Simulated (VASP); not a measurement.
WO3:

```xyz
16
Lattice="7.7186 0.0000 0.0000 0.0000 7.7186 0.0000 0.0000 0.0000 3.8826" Properties=species:S:1:pos:R:3 pbc="T T T"
W     5.7092    1.8499    0.1185
W     2.0094    5.8687    0.1185
W     1.8499    2.0094    3.7641
W     5.8687    5.7092    3.7641
O     5.7699    1.9106    1.9682
O     5.8080    5.7699    1.9144
O     1.9487    5.8080    1.9682
O     1.9106    1.9487    1.9144
O     3.8827    5.7921    0.0030
O     0.0235    5.7857    3.8796
O     5.7921    3.8358    3.8796
O     3.8358    1.9264    0.0030
O     1.9264    3.8827    3.8796
O     5.7857    7.6951    0.0030
O     1.9329    0.0235    0.0030
O     7.6951    1.9329    3.8796
```

The cell comes from a database or a generator and needn't be the stable form of this composition.

Base run:

```yaml
Program: VASP 6.6.1
Functional: PBE
Potentials_or_basis: VASP PAW PBE potentials, release 64 (W_sv, O)
Cutoff: 520 eV
k_mesh: 3 × 3 × 6
Occupations: fermi-dirac, width 0.02 eV
Spin: no spin polarisation
```

Its results: band gap on the k mesh 0.78 eV, indirect (least direct gap 0.79 eV); pressure -4.6 GPa; largest force 0.894 eV/Å.

Q: The run is repeated on the same cell with these changes: functional from PBE to r2SCAN; further incar settings from LREAL = Auto; ALGO = Fast; EDIFF = 1e-08; NBANDS = 78 to LREAL = Auto; ALGO = Normal; EDIFF = 1e-08; NBANDS = 78. What comes out?

A: Band gap on the k mesh 1.07 eV, indirect (least direct gap 1.08 eV); pressure -9.7 GPa; largest force 1.113 eV/Å.

Caveats: spin-orbit coupling is left out, which moves the levels of the heavy elements; an odd mesh through Γ misses points on the zone boundary, where band edges often lie; the PAW data sets were made with another functional, which shifts forces and pressure a little (some runs).

Time and hardware: of two timed runs behind this (inputs of 16 atoms), the shorter took 5.3 min of wall time and the longer 13 min, on one MPI rank of Intel Xeon Platinum 8375C (Ice Lake). Launch command: `mpirun -np 1 vasp_std > vasp.out`. The hosts were shared with other jobs.
